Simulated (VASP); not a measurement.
Here is a VASP 6.6.1 calculation.

The input INCAR:

```
SYSTEM = ZrSe
ALGO = Fast ; EDIFF = 1E-6
ENCUT = 520 ; GGA = PS
ISIF = 2 ; ISMEAR = 0
LASPH = .TRUE. ; LCHARG = .TRUE.
LELF = .TRUE. ; LREAL = .FALSE.
LVHAR = .TRUE. ; LWAVE = .FALSE.
NBANDS = 16 ; NELM = 100
PREC = Accurate ; SIGMA = 0.15
```

Contents of KPOINTS:

```
k-points
0
G
  15 15 14
  0 0 0
```

The input POSCAR:

```
ZrSe
1.0
    3.5775897394      0.0000000000      0.0000000000
   -1.7887948697      3.0982835987      0.0000000000
    0.0000000000      0.0000000000      3.6287711900
Zr Se
1 1
Direct
    0.3333333333      0.6666666667      0.0000000000
    0.6666666667      0.3333333333      0.5000000000
```

Potentials or basis: VASP PAW PBE potentials, release 64 (Zr_sv, Se).

Run with:

```bash
$ cat potpaw_PBE.64/Zr_sv/POTCAR potpaw_PBE.64/Se/POTCAR > POTCAR
$ mpirun -np 1 vasp_std > vasp.out
```

(1) Estimate the band gap on the k mesh.

(2) Estimate the pressure.

## Answers

(1) none (metal or under the smearing width).

(2) -4.0 GPa.

Caveat: the PAW data sets were made with another functional, which shifts forces and pressure a little.

The PBEsol single point behind this (2 atoms in its input) needed 72 s of wall time on one MPI rank of Intel Xeon 6975P-C (Granite Rapids). The host was shared, so the time is rough.
